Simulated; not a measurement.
PbO (Litharge): the effect of functional

Crystal: PbO (Litharge).

```
CELL_PARAMETERS angstrom
3.90855 0.00000 0.00000
0.00000 3.90855 0.00000
0.00000 0.00000 4.90773
ATOMIC_POSITIONS crystal
Pb 0.50000 0.00000 0.76000
Pb 0.00000 0.50000 0.24000
O 0.50000 0.50000 0.00000
O 0.00000 0.00000 0.00000
```

The cell isn't the ideal one: volume scaled by 0.94.

Alike in all runs:

* Program: an electronic-structure code
* Task: single point
* Potentials or basis: all-electron LAPW, scalar-relativistic
* Basis error allowed: 0.002 eV/atom
* k mesh: 7 × 7 × 6
* Occupations: fermi-dirac, width 0.05 eV
* Spin: no spin polarisation

```tsv
functional	cutoff	gap on the mesh (eV)	pressure (GPa)	largest force (eV/Å)
LDA	307 eV (chosen from the basis error)	1.29	1.9	0.24
PBEsol	307 eV (chosen from the basis error)	1.26	4.8	0.53
r2SCAN	308 eV (chosen from the basis error)	?	?	?
```

Q: What does the run with functional r2SCAN give?

A: gap on the mesh 1.60 eV; pressure 5.7 GPa; largest force 0.48 eV/Å.

Caveats: spin-orbit coupling is left out, which as a rule narrows the gap of such compounds by several tenths of an eV; an odd mesh through Γ misses points on the zone boundary, where band edges often lie.

Wall-clock times with 4 atoms in the input: LDA single point, 49 s; r2SCAN single point, 58 s; PBEsol single point, 61 s. They ran on 2 threads of AMD EPYC 7R43 (Zen 3). Each time covers all that its run computed. The hosts were shared with other jobs. The program was a development build.
